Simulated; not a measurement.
Several inputs for BaH2

Cell: a structure deposited in the COD, its atoms then relaxed with PBE in this cell.

```cif
data_BaH2
_symmetry_space_group_name_H-M 'Pnma'
_symmetry_Int_Tables_number 62
_cell_length_a 6.7920
_cell_length_b 4.1680
_cell_length_c 7.8580
_cell_angle_alpha 90.000
_cell_angle_beta 90.000
_cell_angle_gamma 90.000
loop_
_atom_site_label
_atom_site_type_symbol
_atom_site_symmetry_multiplicity
_atom_site_Wyckoff_symbol
_atom_site_fract_x
_atom_site_fract_y
_atom_site_fract_z
Ba Ba 4 c 0.2606 0.2500 0.8882
H5 H 4 c 0.0279 0.2500 0.1812
H9 H 4 c 0.6459 0.2500 0.9282
```

One atom of each set is listed.

Reference run. Computed with an electronic-structure code: DFT, PBE, plane waves and PAW, scalar-relativistic, 420 eV cutoff, Γ-centred 4×7×4 k-points, Fermi–Dirac smearing 0.02 eV.

It gives V_zz (10²¹ V/m²) Ba 5.16 (η 0.81), among others. Each of these runs changes the input as listed (caps on SCF iterations aside):

A. scf.n_extra_bands: not typed → 4
B. total_charge: not typed → -1; scf.occupations.method: fermi_dirac → methfessel_paxton; scf.occupations.width: 0.02 → 0.05

**Question.** Which of these changes matter for the gradients?

**Answer.** 

| run | Ba V_zz (η) | largest change of a gradient tensor, all atoms | note |
| --- | --- | --- | --- |
| A | 5.16 (0.81) | 0.00 | converged |
| B | -4.54 (0.92) | 0.87 | converged; cell charge -1 on a uniform background; no gap left; on Ba the largest value lies along another axis; odd number of electrons without spin polarisation |

Run B moves them most, on Ba (V_zz from 5.16 to -4.54).

Run B changes total_charge, scf.occupations together, so the table can't tell their shares apart.

On the reference run: Without spin–orbit coupling (the program notes it for Ba) the gradients can shift by some per cent, and by up to a factor of two, as the program warns.

Run times: 3 timed runs behind this (inputs of 12 atoms) took 22 s to 2 min of wall time each, on one thread of Arm Neoverse N1 or Arm Neoverse V2. Launch command: `dft run input.yaml --threads 1 --pin off --max-ram 2560MiB --backend cpu --events-out ev --progress --plain --runs-dir out`. The hosts were shared, and the program was a development build.
